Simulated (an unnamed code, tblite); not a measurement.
TiCdO₃: GFN2-xTB, run from Python

These are simulated results from tblite 0.8.0, not measurements. The cell began as a measured structure and was relaxed with r2SCAN in plane waves (unnamed code). All runs are without spin polarisation.

The symmetry is R-3 (No. 148, trigonal); conventional cell a = 5.248 Å, c = 14.868 Å, 11.82 Å³ an atom. Ti has 6 O at 1.88–2.09 Å; Cd has 6 O at 2.22–2.41 Å; O has 2 Ti at 1.88–2.09 Å and 2 Cd at 2.22–2.41 Å.

tblite solves periodic systems at the zone centre alone, so the script builds a cluster of 2×2×1 conventional cells (120 atoms), which folds in a coarse mesh of k points.

run.py reads:

```python
import json
from ase import Atoms
from ase.build import make_supercell
from ase.units import Bohr, GPa, Hartree
from tblite.interface import Calculator

atoms = Atoms(['Ti', 'Ti', 'Cd', 'Cd', 'O', 'O', 'O', 'O', 'O', 'O'],
              cell=[[2.62378744, 1.51484439, 4.95591867], [-2.62378744, 1.51484439, 4.95591867], [0.0, -3.02968877, 4.95591867]],
              scaled_positions=[[0.850573951, 0.850573951, 0.850573951], [0.149426049, 0.149426049, 0.149426049], [0.636878364, 0.636878364, 0.636878364], [0.363121636, 0.363121636, 0.363121636], [0.804367, 0.036223281, 0.436943171], [0.036223281, 0.436943171, 0.804367], [0.436943171, 0.804367, 0.036223281], [0.195633, 0.963776719, 0.563056829], [0.963776719, 0.563056829, 0.195633], [0.563056829, 0.195633, 0.963776719]],
              pbc=True)
cluster = make_supercell(atoms, [[0, 2, -2], [2, -2, 0], [-1, -1, -1]])
calc = Calculator('GFN2-xTB', cluster.numbers, cluster.positions / Bohr, lattice=cluster.cell[:] / Bohr, periodic=cluster.pbc)
calc.set('temperature', 0.02 / Hartree)
calc.set('max-iter', 150)
res = calc.singlepoint()
levels = res.get('orbital-energies') * Hartree
nv = round(res.get('orbital-occupations').sum() / 2)
cells = len(cluster) // len(atoms)
out = {'energy_per_cell': res.get('energy') * Hartree / cells, 'homo': levels[nv - 1], 'lumo': levels[nv],
       'stress': (-res.get('virial') * Hartree / cluster.get_volume() / GPa).tolist(), 'charges': res.get('charges')[:len(atoms)].tolist(), 'electrons': 2 * nv / cells}
json.dump(out, open('results.json', 'w'))
for key, value in out.items():
    print(key, value)
```

Command: `python run.py`.

What it printed:

```
------------------------------------------------------------
  cycle        total energy    energy error   density error
------------------------------------------------------------
      1     -322.1624146225  -3.2279926E+02   6.7106381E-01
      2     -345.9307634285  -2.3768349E+01   2.4664745E-01
      3     -344.8483705367   1.0823929E+00   2.4582574E-01
      4     -350.2584412281  -5.4100707E+00   9.0550703E-02
      5     -350.5108701683  -2.5242894E-01   5.9822477E-02
      6     -350.4475774605   6.3292708E-02   6.8519143E-02
      7     -350.7208074986  -2.7323004E-01   3.3406414E-02
      8     -350.7191518206   1.6556780E-03   3.2047372E-02
      9     -350.7826247274  -6.3472907E-02   1.5381112E-02
     10     -350.7845305711  -1.9058437E-03   7.2226324E-03
     11     -350.7865628267  -2.0322556E-03   5.3258026E-03
     12     -350.7887152315  -2.1524048E-03   2.0172281E-03
     13     -350.7891220702  -4.0683870E-04   3.7097572E-04
     14     -350.7889471713   1.7489890E-04   1.3119896E-03
     15     -350.7890630503  -1.1587897E-04   8.1458832E-04
     16     -350.7891111621  -4.8111813E-05   4.4421784E-04
     17     -350.7891237185  -1.2556446E-05   2.4317480E-04
     18     -350.7891249134  -1.1948542E-06   2.0941430E-04
     19     -350.7891256415  -7.2807660E-07   1.9979169E-04
     20     -350.7891268912  -1.2497594E-06   1.4062612E-04
     21     -350.7891276540  -7.6277985E-07   7.7831888E-05
     22     -350.7891279679  -3.1389857E-07   5.0904142E-05
     23     -350.7891280859  -1.1799813E-07   3.8216187E-05
     24     -350.7891280909  -5.0069957E-09   3.6736009E-05
     25     -350.7891282236  -1.3265827E-07   7.2578801E-06
------------------------------------------------------------

energy_per_cell -795.4548651035556
homo -13.292585051773012
lumo -12.34885662472236
stress [[-12.23161593662295, -0.00040162177668514476, 3.974122390105403e-06], [-0.00040162177668522195, -12.232109382843523, 3.119599079391048e-08], [3.974122389862135e-06, 3.119599086994548e-08, -13.364204143964734]]
charges [0.5058623929763929, 0.5058467003480138, 0.8952388500157753, 0.8952336003887067, -0.4670381927802596, -0.46703822501800607, -0.46703678638006885, -0.4670381006838529, -0.4670364382103902, -0.4670365447523399]
electrons 48.0
```

The cycle table is in hartree for the whole cluster, and the lines after it are in eV (the energy for one cell). The printed stress is in GPa and positive in compression, and the pressure is its mean diagonal.

GFN2-xTB gives a gap of 0.94 eV. On the same cell, plane-wave PBE (unnamed code, 6×6×6 k points and the special points) gives a gap of 3.05 eV and r2SCAN a gap of 3.51 eV; on shared hosts these took about 15 and 34 core-seconds on the 10-atom cell. Semilocal gaps usually lie below measured ones. xTB was fitted to molecules, so gaps, charges and pressures of solids can be far off, and the gap also depends on the size of the cluster.

The same script was run on cells scaled at fixed shape and fractional coordinates:

| volume (Å³/atom) | energy (meV/atom) | pressure (GPa, positive in compression) | gap (eV) |
| --- | --- | --- | --- |
| 10.40 | -77.5 | -3.82 | 1.63 |
| 11.11 | -48.4 | -9.05 | 1.26 |
| 11.82 | 0.0 | -12.61 | 0.94 |
| 12.53 | 61.7 | -15.05 | 0.67 |
| 13.24 | 131.8 | -16.52 | 0.42 |

The minimum lies beyond the smallest of these volumes.

xTB was fitted mostly to molecules, and a small cluster samples few k points, so gaps, pressures and kinks along a curve can be far from a solid's.

Spin-orbit coupling is left out.
